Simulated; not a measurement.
**Straining CsAu**

These are results of DFT LDA, scalar-relativistic, plane waves, PAW, not measurements. Run with 420 eV cutoff, 8×8×8 k-mesh, Gaussian smearing of 0.02 eV, no spin polarisation.

Starting point, cell and atoms relaxed:

```
CELL_PARAMETERS angstrom
4.04717 0.00000 0.00000
0.00000 4.04717 0.00000
0.00000 0.00000 4.04717
ATOMIC_POSITIONS crystal
Cs 0.50000 0.50000 0.50000
Au 0.00000 0.00000 0.00000
```

Deformation: uniaxial strain along a, with the lengths of b and c and the atoms relaxed and the angles held, all within the symmetry that the strain leaves. Energies are extrapolated to zero smearing. Gaps are Kohn–Sham gaps over the whole zone.

Spin-orbit coupling is left out, which matters for the bands and energies of heavy elements.

```csv
strain (%),ΔE (meV/atom),a (Å),b (Å),c (Å),gap (eV)
-3.0,1.2,3.926,4.093,4.093,0.64
-2.0,0.5,3.966,4.077,4.077,0.66
-1.0,0.1,4.007,4.060,4.060,0.67
+0.0,0.0,4.047,4.047,4.047,0.69
+1.0,0.1,4.088,4.028,4.028,0.67
+2.0,0.5,4.128,4.012,4.012,0.66
+3.0,1.2,4.169,3.995,3.995,0.64
```

Task: What stiffness (1/V) d²E/dε² at zero strain does a cubic fit over all points give?

Result: A cubic fit gives (1/V) d²E/dε² = 13 GPa at zero strain (Young's modulus along this axis, angles held).

Task: How does the free axis b answer a small strain?

Result: Between the innermost points its strain is -0.40 times the applied one.

Task: How fast does the gap move with strain on either side?

Result: 11 meV per percent on the compressed side and -11 meV per percent on the stretched side; it is indirect at -1.0 %, indirect at zero and indirect at +1.0 %.

Cost: 7 runs of about 0.96 core-minutes in all, on Intel Xeon 6975P-C (Granite Rapids) (shared hosts).